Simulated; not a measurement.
A 4-atom cell of MgCdTe2 (P-4m2) from a materials database at its r2SCAN geometry, run at 2 levels of theory. Spin-unpolarised throughout; all numbers are computed.

The DDH-PBE0 input:
```yaml
crystal:
  lattice:
    - [4.6129724344, 0.0, 0.0]
    - [0.0, 4.6129724344, 0.0]
    - [0.0, 0.0, 6.4856440495]
  atoms:
    - { symbol: Mg, position: [0.5, 0.5, 0.5] }
    - { symbol: Cd, position: [0.0, 0.0, 0.0] }
    - { symbol: Te, position: [0.0, 0.5, 0.2556983898] }
    - { symbol: Te, position: [0.5, 0.0, 0.7443016102] }
  host: atoms
kpoints:
  mp_grid: { grid: [4, 4, 4] }
  band_path:
    path:
      - [0.0, 0.0, 0.0]
      - [0.0, 0.5, 0.0]
      - [0.5, 0.5, 0.0]
      - [0.0, 0.0, 0.5]
      - [0.0, 0.5, 0.5]
      - [0.5, 0.5, 0.5]
    npoints: 1
hamiltonian:
  xc:
    exchange: pbe
    correlation: pbe
    exx: { coeff: inverse_dielectric }
scf:
  occupations: { method: fixed }
  n_extra_bands: 5
output:
  forces: true
  stress: true
  eigenvalues: true
```

Main results, then, where recorded, the levels near the gap in eV from the Fermi energy (columns number the bands from 0), one row a point of the path (Γ, X, M, Z, R, A):
```
Crystal: 4 atoms, lattice volume = 138.011 Å³
Symmetry: 8 space group operations
Space group: P-4m2 (ITA 115)
```
```
ε∞ on k-mesh 4×4×2 of a primitive cell: xx 6.8707, yy 6.8707, zz 6.7705; 3/Tr ε∞, of that cell with its empty space = 0.1462574038017718
Basis set: ecut = 420 eV, 2717 PW (Γ)
k-points: 18 of 64 (time reversal used)
SCF 1 stopped early in 2 iterations: F = -24140.815332 eV  dr2 = 1.25e-4
SCF 2 stopped early in 6 iterations: F = -24147.273141 eV  dr2 = 1.54e-6
hybrid outer 1: dexx = +4.077e-3 eV, tail = 2.22e-5 eV
SCF 3 converged in 4 iterations: F = -24147.273185 eV  dr2 = 6.64e-10
hybrid outer 2: dexx = +1.362e-7 eV, tail = 4.53e-9 eV, Δε = 2.09e-3 eV, ΔF = 8.36e-5 eV/Å
Free energy (F): -24147.273185 eV
Fermi energy:    5.177855 eV
--- Forces (eV/Å), atoms counted from 1 ---
  atom   1  Mg      0.00000      0.00000      0.00000
  atom   2  Cd      0.00000      0.00000      0.00000
  atom   3  Te      0.00000      0.00000      0.01351
  atom   4  Te      0.00000      0.00000    -0.01351
--- Stress (GPa, compression-positive) ---
        0.411416       0.000000       0.000000
        0.000000       0.411416       0.000000
        0.000000       0.000000       0.272042
  P = ⅓ Tr σ = 0.3650 GPa (3.650 kbar)
```
```tsv
band_28	band_29	band_30	band_31	band_32	band_33
-0.031	0.000	0.000	2.308	3.607	4.013
-1.842	-0.794	-0.535	4.359	4.839	6.319
-1.542	-1.542	-1.506	3.367	3.546	3.546
-1.103	-0.726	-0.726	4.077	4.465	4.603
-0.680	-0.504	-0.477	2.893	3.821	6.046
-2.047	-1.847	-1.847	5.470	5.497	5.497
```

With DDH-PBE0 the gap is 2.31 eV and direct, at Γ.

Question: In the first input these blocks are replaced (the band path and keys that only write files left aside):
```yaml
hamiltonian:
  xc: pbe0
```
(crystal.host left out)
What comes out?

Answer:
```
Basis set: ecut = 420 eV, 2717 PW (Γ)
k-points: 18 of 64 (time reversal used)
SCF 1 stopped early in 2 iterations: F = -24140.815347 eV  dr2 = 1.23e-4
SCF 2 stopped early in 6 iterations: F = -24151.903989 eV  dr2 = 4.59e-6
hybrid outer 1: dexx = +1.948e-2 eV, tail = 1.67e-4 eV
SCF 3 converged in 6 iterations: F = -24151.904201 eV  dr2 = 4.59e-10
hybrid outer 2: dexx = +1.889e-6 eV, tail = 7.14e-8 eV, Δε = 3.05e-3 eV, ΔF = 3.06e-3 eV/Å
SCF 4 converged in 2 iterations: F = -24151.904201 eV  dr2 = 1.99e-10
hybrid outer 3: dexx = +8.504e-10 eV, tail = 4.52e-10 eV, Δε = 1.78e-4 eV, ΔF = 1.96e-5 eV/Å
Free energy (F): -24151.904201 eV
Fermi energy:    4.816273 eV
--- Forces (eV/Å), atoms counted from 1 ---
  atom   1  Mg      0.00000      0.00000      0.00000
  atom   2  Cd      0.00000      0.00000      0.00000
  atom   3  Te      0.00000      0.00000    -0.00220
  atom   4  Te      0.00000      0.00000      0.00220
--- Stress (GPa, compression-positive) ---
        0.043805       0.000000       0.000000
        0.000000       0.043805       0.000000
        0.000000       0.000000      -0.078915
  P = ⅓ Tr σ = 0.0029 GPa (0.029 kbar)
```
```tsv
band_28	band_29	band_30	band_31	band_32	band_33
-0.024	0.000	0.000	2.942	4.172	4.627
-1.908	-0.831	-0.549	5.041	5.484	6.975
-1.601	-1.601	-1.557	3.988	4.110	4.110
-1.148	-0.751	-0.751	4.744	5.064	5.219
-0.704	-0.518	-0.491	3.531	4.447	6.696
-2.141	-1.911	-1.911	6.097	6.097	6.201
```
PBE0 gives a direct gap of 2.94 eV at Γ. The mean stress, 0.0 GPa, is small, and the program warns that its thresholds are loose for a hybrid's stress.

Totals of different functionals can't be compared.

No spin-orbit coupling is included; it can move band edges with weight on the heavy atoms by tenths of an eV.

The meshes of the hybrids are coarse, so their gaps aren't converged to the digits shown.

Run times: 6 timed runs behind this (inputs of 4 atoms) took 7.5 s to 1.7 min of wall time each (median 35 s), on 2 threads of Intel Xeon 6975P-C (Granite Rapids). Of these: PBE band structure, 7.5 s; PBE relaxation, 16 s; r2SCAN relaxation, 27 s; PBE0 single point, 1.7 min. Launch command: `dft run input.yaml --threads 2 --pin off --max-ram 2211MiB --backend cpu --events-out ev --progress --plain --runs-dir out`. This isn't a like-for-like benchmark. The machines were shared with other jobs. The program was a development build.
